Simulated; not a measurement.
## CaHCl, vacancy hop by nudged elastic band

Launch command:

```bash
dft run input.yaml --threads 4 --pin off --max-ram 8192MiB --backend cpu --events-out ev --progress --plain --runs-dir out
```

The input file (plane waves):

```yaml
crystal:
  lattice:
    - [7.644998, 0.0, 0.0]
    - [0.0, 7.644998, 0.0]
    - [0.0, 0.0, 6.798758]
  atoms:
    - { symbol: Cl, position: [0.12437141, 0.12561896, 0.64749598] }
    - { symbol: Cl, position: [0.37370026, 0.37610371, 0.34867774] }
    - { symbol: H, position: [0.37724806, 0.12492859, -0.00350016] }
    - { symbol: H, position: [0.12514272, 0.37600178, -1.142e-05] }
    - { symbol: Ca, position: [0.12502191, 0.12953876, 0.19327328] }
    - { symbol: Ca, position: [0.37478009, 0.3764504, 0.80386818] }
    - { symbol: Cl, position: [0.12511538, 0.62527711, 0.64784271] }
    - { symbol: Cl, position: [0.37150778, 0.87533822, 0.3546653] }
    - { symbol: H, position: [0.373737, 0.62071823, -0.00220483] }
    - { symbol: H, position: [0.12655265, 0.87325693, 8.56e-05] }
    - { symbol: Ca, position: [0.12543196, 0.62788321, 0.19765126] }
    - { symbol: Ca, position: [0.37746589, 0.87321942, 0.80749686] }
    - { symbol: Cl, position: [0.62632183, 0.12476685, 0.65259904] }
    - { symbol: Cl, position: [0.86813079, 0.37525529, 0.34737182] }
    - { symbol: H, position: [0.87097058, 0.12793847, 0.00222237] }
    - { symbol: Ca, position: [0.62470689, 0.13132086, 0.19069889] }
    - { symbol: Ca, position: [0.87537438, 0.37240784, 0.807056] }
    - { symbol: Cl, position: [0.62428641, 0.63012439, 0.65031467] }
    - { symbol: Cl, position: [0.87110707, 0.87493836, 0.34722338] }
    - { symbol: H, position: [0.8760834, 0.62250538, 0.00048311] }
    - { symbol: H, position: [0.62308077, 0.8738223, -0.00098657] }
    - { symbol: Ca, position: [0.62540286, 0.62960478, 0.19795236] }
    - { symbol: Ca, position: [0.87934797, 0.87633896, 0.8035429] }
kpoints:
  mp_grid: { grid: [2, 2, 2] }
magnetization:
  spin_polarized: false
scf:
  occupations: { method: cold, width: 0.15 }
hamiltonian:
  pseudopotentials: { kind: paw }
  xc: pbe
basis:
  ecutwfc: 420
neb:
  images: 3
  relax_end_points: true
  climbing: true
  f_tol: 0.05
  max_iterations: 40
  order_check: false
  final_atoms:
    - { symbol: Cl, position: [0.12437141, 0.12561896, 0.64749598] }
    - { symbol: Cl, position: [0.37370026, 0.37610371, 0.34867774] }
    - { symbol: H, position: [0.37724806, 0.12492859, -0.00350016] }
    - { symbol: H, position: [0.12514272, 0.37600178, -1.142e-05] }
    - { symbol: Ca, position: [0.12502191, 0.12953876, 0.19327328] }
    - { symbol: Ca, position: [0.37478009, 0.3764504, 0.80386818] }
    - { symbol: Cl, position: [0.12511538, 0.62527711, 0.64784271] }
    - { symbol: Cl, position: [0.37150778, 0.87533822, 0.3546653] }
    - { symbol: H, position: [0.373737, 0.62071823, -0.00220483] }
    - { symbol: H, position: [0.12655265, 0.87325693, 8.56e-05] }
    - { symbol: Ca, position: [0.12543196, 0.62788321, 0.19765126] }
    - { symbol: Ca, position: [0.37746589, 0.87321942, 0.80749686] }
    - { symbol: Cl, position: [0.62632183, 0.12476685, 0.65259904] }
    - { symbol: Cl, position: [0.86813079, 0.37525529, 0.34737182] }
    - { symbol: H, position: [0.62059144, 0.37512178, -0.00302183] }
    - { symbol: Ca, position: [0.62470689, 0.13132086, 0.19069889] }
    - { symbol: Ca, position: [0.87537438, 0.37240784, 0.807056] }
    - { symbol: Cl, position: [0.62428641, 0.63012439, 0.65031467] }
    - { symbol: Cl, position: [0.87110707, 0.87493836, 0.34722338] }
    - { symbol: H, position: [0.8760834, 0.62250538, 0.00048311] }
    - { symbol: H, position: [0.62308077, 0.8738223, -0.00098657] }
    - { symbol: Ca, position: [0.62540286, 0.62960478, 0.19795236] }
    - { symbol: Ca, position: [0.87934797, 0.87633896, 0.8035429] }
```

Origin of the cell: a database entry, scaled a little.

The cell is 2×2×1 cells of CaHCl with one H taken out; atom 15 (H) hops into the empty site, 2.69 Å away before the end points are relaxed. All atoms were shaken by about 0.02 Å first.

Output (shortened):

```
Warning: neb: disabling space-group detection — the band's intermediate images generally break the endpoint symmetry, so no spatial operation reduces the k-mesh or symmetrises the density, ex […]
Pseudopotentials: kind: paw
Pseudopotential: Cl, paw, valence charge 7, recommended cutoff 420 eV (normal), Cl.paw
Pseudopotential: H, paw, valence charge 1, recommended cutoff 420 eV (normal), H.paw
Pseudopotential: Ca, paw, valence charge 10, recommended cutoff 420 eV (normal), Ca.paw
Functional definition: PBE
  exchange = pbe_x(kappa = kappa, mu = beta*pi^2/3)
  correlation = pbe_c(beta = beta)
parallel-image band execution: 3 concurrent image workers
NEB image 0
Crystal: 23 atoms, lattice volume = 397.360 Å³
Basis set: ecut = 420 eV, 7779 PW (Γ), exchange–correlation on 108×108×96 points (8 copies of the dense FFT grid, shifted against one another)
[… 9 lines left out …]
Initial density: superposition of atomic densities (neutral atoms: chi_scale 0, normalization atom), corrected by the library's trained network
Functional: x = pbe(κ = 0.804, μ = 0.219515), c = pbe(β = 0.066725)
SCF iter   1: F=—  HF=-23316.471214 eV  Δρ=3.32e-3  dr2=1.63e-1
SCF iter   2: F=—  HF=-23316.457535 eV  S|Δr|=    0.00e0  Δρ=2.48e-3  dr2=1.11e-1  defer=1
SCF iter   3: F=—  HF=-23316.432668 eV  S|Δr|=    0.00e0  Δρ=1.12e-3  dr2=2.53e-2  defer=1
[… 3 lines left out …]
SCF iter   7: F=—  HF=-23316.425170 eV  S|Δr|=    0.00e0  Δρ=2.37e-5  dr2=6.90e-6  defer=31
SCF iter   8: F=—  HF=-23316.425169 eV  S|Δr|=    0.00e0  Δρ=8.59e-6  dr2=7.50e-7  defer=31
SCF iter   9: F=-23316.425169 eV  HF=-23316.425169 eV  S|Δr|=    0.00e0  Δρ=3.22e-6  dr2=7.08e-8
NEB iter   1: max|band force component| = 7.886e-1 eV/Å  barrier→ = 0.8970 eV  barrier← = 0.8970 eV  Δτ_max = 0.1985 Å  (54 SCF iters)
NEB iter   2: max|band force component| = 3.696e-1 eV/Å  barrier→ = 0.8524 eV  barrier← = 0.8524 eV  CI = image 2  Δτ_max = 0.0802 Å  (27 SCF iters)
NEB iter   3: max|band force component| = 8.804e-2 eV/Å  barrier→ = 0.7194 eV  barrier← = 0.7194 eV  CI = image 2  Δτ_max = 0.0211 Å  (25 SCF iters)
NEB iter   4: max|band force component| = 2.710e-2 eV/Å  barrier→ = 0.7137 eV  barrier← = 0.7137 eV  CI = image 2  Δτ_max = 0.0000 Å  (20 SCF iters)
--- NEB band (5 images, 4 band iterations, 126 SCF iterations, 57 more in tests of the images' electronic states and relaxations of end points) ---
  forward barrier  = 0.713748 eV
  backward barrier = 0.713745 eV
  lagrangian_above_aufbau_ev (what the smearing adds, to first order; not taken off the barriers): saddle image +0.003476 eV, end points +0.001494 and +0.001490 eV
  climbing image's point = of an order that was not read
  energies are F+E_penalty+E_count in eV, relative to image 0
  image     s (Å)  Δ vs image 0  max|band force component| (eV/Å)
      0    0.0000      0.000000                                 —
      1    0.6657      0.348633                          1.921e-2
  *   2    1.3315      0.713748                          2.710e-2
      3    1.9974      0.348512                          1.902e-2
      4    2.6633      0.000003                                 —
```

The converged band:

```tsv
image	path over all atoms (Å)	ΔF (eV)	H x	y	z (Å)
0	0.00	0.000	6.66	0.99	0.00
1	0.67	0.349	6.21	1.44	0.00
2	1.33	0.714	5.73	1.92	0.00
3	2.00	0.349	5.25	2.39	0.00
4	2.66	0.000	4.80	2.85	0.00
```

Highest image (2), forces in eV/Å:

```xyz
23
Lattice="7.645 0.000 0.000 0.000 7.645 0.000 0.000 0.000 6.799" Properties=species:S:1:pos:R:3:forces:R:3 pbc="T T T" image=2
Cl    0.952    0.939    4.436   -0.009   -0.004    0.008
Cl    2.864    2.895    2.357    0.009    0.004   -0.008
H     2.868    0.980    0.025    0.003    0.007   -0.004
H     0.947    2.854   -0.030   -0.003   -0.007    0.004
Ca    0.958    0.989    1.335    0.000   -0.001    0.013
Ca    2.858    2.845    5.459    0.000    0.001   -0.013
Cl    1.005    4.837    4.451   -0.001   -0.001    0.011
Cl    2.810    6.642    2.342    0.001    0.001   -0.011
H     2.913    4.734   -0.003    0.006   -0.007    0.000
H     0.903    6.745   -0.003   -0.006    0.007    0.000
Ca    0.946    4.778    1.251   -0.001    0.000    0.002
Ca    2.869    6.701    5.543    0.001    0.001   -0.002
Cl    4.734    0.920    4.374   -0.002   -0.002   -0.012
Cl    6.727    2.913    2.420    0.002    0.002    0.012
H     5.730    1.917   -0.003    0.000    0.000    0.000
Ca    4.702    0.889    1.479   -0.019   -0.019    0.027
Ca    6.759    2.945    5.314    0.019    0.019   -0.027
Cl    4.752    4.783    4.436   -0.004   -0.009    0.008
Cl    6.709    6.695    2.357    0.004    0.009   -0.008
H     6.667    4.779   -0.030   -0.007   -0.003    0.004
H     4.794    6.700    0.025    0.007    0.003   -0.004
Ca    4.803    4.790    1.335   -0.001    0.000    0.013
Ca    6.658    6.689    5.459    0.001    0.000   -0.013
```

Barrier of this path: 0.71 eV forwards, 0.71 eV backwards, after 4 band iterations.

Caveats: no moments, though an odd count or open d shells may carry them; the k mesh is coarse if the cell is a metal; a small cell with a neutral vacancy and no spin, whose shape can make like sites unlike; the cell is held at a rescaled volume, and strain moves barriers; the hop was drawn among near neighbours and need not be the easiest path; few images and a loose tolerance, and neither the top nor the ends were tested for their order.

The run took 3.7 min on 4 threads of Arm Neoverse N1, on a shared host, peak memory 1.7 GiB, from the program's own first density.
